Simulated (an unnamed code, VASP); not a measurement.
## HgTe (Coloradoite), level by level in two programs

```
CELL_PARAMETERS angstrom
0.00000 3.17106 3.17106
3.17106 0.00000 3.17106
3.17106 3.17106 0.00000
ATOMIC_POSITIONS crystal
Hg 0.00000 0.00000 0.00000
Te 0.75000 0.75000 0.75000
```

Single points on this cell with VASP 6.6.1 and the unnamed code. Each row is one pair of runs. Alike in all rows: spin: off; k mesh: 7 × 7 × 7; smearing: fermi-dirac, width 0.05 eV.

| level | VASP's potentials, cutoff | unnamed code's potentials, cutoff | gap on the k mesh at the Fermi level (eV), VASP | gap on the k mesh at the Fermi level (eV), the unnamed code | pressure (GPa), VASP | pressure (GPa), the unnamed code |
| --- | --- | --- | --- | --- | --- | --- |
| PBE+D4 | VASP PAW PBE potentials, release 64 (Hg, Te), 520 eV | unnamed-code PAW, 420 eV | none | none | 4.9 | 4.8 |
| revPBE | VASP PAW PBE potentials, release 64 (Hg, Te), 520 eV | unnamed-code PAW, 420 eV | none | none | 8.5 | 8.4 |
| BLYP+D3(BJ) | VASP PAW PBE potentials, release 64 (Hg, Te), 520 eV | unnamed-code PAW, 420 eV | none | none | 5.7 | 5.3 |
| r2SCAN | VASP PAW PBE potentials, release 64 (Hg, Te), 520 eV | unnamed-code PAW, 500 eV | none | none | 5.8 | 5.7 |
| LDA | VASP PAW LDA potentials, release 64 (Hg, Te), 520 eV | unnamed-code PAW, 420 eV | none | none | 2.7 | 2.3 |
| RPBE+D4 | VASP PAW PBE potentials, release 64 (Hg, Te), 520 eV | unnamed-code PAW, 420 eV | none | none | 4.6 | 4.6 |
| PBE exchange alone | VASP PAW PBE potentials, release 64 (Hg, Te), 520 eV | unnamed-code PAW, 420 eV | none | none | 15.9 | 15.8 |

Pressure (GPa): the two programs differ by at most 0.41.

A gap of «none» marks a metal or a gap that the smearing closes.

Caveats: pairwise dispersion overbinds metals, which lowers pressure and volume (some rows); the PAW data sets were made with another functional, which shifts forces and pressure a little (VASP); so large a pressure means that the cell lies far from this level's equilibrium, or that cutoff or potentials fall short (VASP); the PAW data sets come from PBE, with cores solved anew for the run's functional, which leaves a small shift of forces and pressure (unnamed code).

Wall times: PBE+D4 single point in the unnamed code, 1.6 s on 2 threads; revPBE single point in the unnamed code, 2.3 s on 2 threads; LDA single point in the unnamed code, 3.2 s on 2 threads. Between them, the runs used 1 to 2 threads of various Arm Neoverse and Intel Xeon processors. Each time covers all that its run computed. The hosts were shared, so the times are rough. The unnamed code was a development build.
